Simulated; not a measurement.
# Migration of F in SnO2

Theory: DFT PBE, scalar-relativistic, plane waves, PAW. Run with 420 eV cutoff, 3×3×3 k-mesh, Gaussian smearing of 0.02 eV, no spin polarisation.

In a supercell of 12 host sites with charge -1, interstitial F hops to an equivalent place, moving 1.64 Å between the relaxed ends. Climbing-image nudged elastic band at fixed cell with images 0 (start) to 6 (end), the path measured over all atoms, converged to 0.05 eV/Å; the order of the saddle wasn't checked, and the small cell leaves errors of about a tenth of an eV.

Command:

```bash
dft run input.yaml --threads 4 --pin off --max-ram 8192MiB --backend cpu --events-out ev --progress --plain --runs-dir out
```

Input:

```yaml
crystal:
  lattice:
    - [0.0, 4.827190347, -3.2381522497]
    - [0.0, -4.827190347, -3.2381522497]
    - [-4.827190347, 0.0, 3.2381522497]
  atoms:
    - { symbol: Sn, position: [0.2484283257, 0.7530331942, 0.4845031648] }
    - { symbol: Sn, position: [0.7819750177, 0.2497868804, 0.5150807225] }
    - { symbol: Sn, position: [-0.0032529063, -0.0314822445, 0.981557388] }
    - { symbol: Sn, position: [0.5002425305, 0.5015331695, 1.0182249515] }
    - { symbol: O, position: [0.5460153383, 0.7427181957, 0.8131394346] }
    - { symbol: O, position: [0.0782472858, 0.1844334432, 0.7629208912] }
    - { symbol: O, position: [0.9350232363, 0.8008547906, 0.2363013893] }
    - { symbol: O, position: [0.4431809461, 0.2192255102, 0.1868605654] }
    - { symbol: O, position: [0.5312012326, 0.2038307077, 0.7104683063] }
    - { symbol: O, position: [-0.0497090681, 0.672193002, 0.6214593303] }
    - { symbol: O, position: [0.565645271, 0.8151071959, 0.3796380959] }
    - { symbol: O, position: [0.0068798994, 0.306789643, 0.2892960136] }
    - { symbol: F, position: [1.1317477261, 0.6170561127, 1.0007042828] }
total_charge: -1
basis:
  ecutwfc: 420
  xc_grid: 2
kpoints:
  mp_grid: { grid: [3, 3, 3], shift: [0.0, 0.0, 0.0] }
hamiltonian:
  xc: pbe
scf:
  occupations: { method: gaussian, width: 0.02 }
output:
  forces: true
neb:
  images: 5
  f_tol: 0.05
  max_iterations: 70
  order_check: false
  final_atoms:
    - { symbol: Sn, position: [0.2515716743, 0.7469668058, 0.5154968352] }
    - { symbol: Sn, position: [0.7180249823, 0.2502131196, 0.4849192775] }
    - { symbol: Sn, position: [-0.0002425305, -0.0015331695, 0.9817750485] }
    - { symbol: Sn, position: [0.5032529063, 0.5314822445, 1.018442612] }
    - { symbol: O, position: [0.5649767637, 0.6991452094, 0.7636986107] }
    - { symbol: O, position: [0.0568190539, 0.2807744898, 0.8131394346] }
    - { symbol: O, position: [0.9539846617, 0.7572818043, 0.1868605654] }
    - { symbol: O, position: [0.4217527142, 0.3155665568, 0.2370791088] }
    - { symbol: O, position: [0.4931201006, 0.193210357, 0.7107039864] }
    - { symbol: O, position: [-0.065645271, 0.6848928041, 0.6203619041] }
    - { symbol: O, position: [0.5497090681, 0.827806998, 0.3785406697] }
    - { symbol: O, position: [-0.0312012326, 0.2961692923, 0.2895316937] }
    - { symbol: F, position: [1.3682522739, 0.8829438873, 0.9992957172] }
```

Course of the band:

```csv
iteration,largest band force (eV/Å),climbing image,energies over image 0 (eV)
1,1.014,none,0.000 0.091 0.234 0.298 0.234 0.091 0.000
2,0.411,3,0.000 0.048 0.113 0.146 0.113 0.048 0.000
3,0.160,3,0.000 0.032 0.089 0.116 0.089 0.032 0.000
4,0.072,3,0.000 0.028 0.078 0.102 0.078 0.028 0.000
5,0.033,3,0.000 0.026 0.075 0.098 0.075 0.026 0.000
```

Final band:

| image | path (Å) | E − E(0) (eV) | F x (Å) | F y (Å) | F z (Å) | force on F (eV/Å) |
| --- | --- | --- | --- | --- | --- | --- |
| 0 | 0.00 | 0.000 | -4.831 | 2.485 | -2.422 | 0.00 |
| 1 | 0.35 | 0.026 | -4.828 | 2.459 | -2.707 | 0.11 |
| 2 | 0.69 | 0.075 | -4.828 | 2.436 | -2.978 | 0.09 |
| 3 | 1.04 | 0.098 | -4.827 | 2.414 | -3.238 | 0.00 |
| 4 | 1.39 | 0.075 | -4.827 | 2.391 | -3.499 | 0.09 |
| 5 | 1.73 | 0.026 | -4.826 | 2.368 | -3.769 | 0.11 |
| 6 | 2.08 | 0.000 | -4.824 | 2.343 | -4.054 | 0.00 |

Barrier 0.10 eV. It took 99 s on 4 threads of Intel(R) Xeon(R) Platinum 8488C (Sapphire Rapids), with other jobs on the host, peak memory 1 GiB.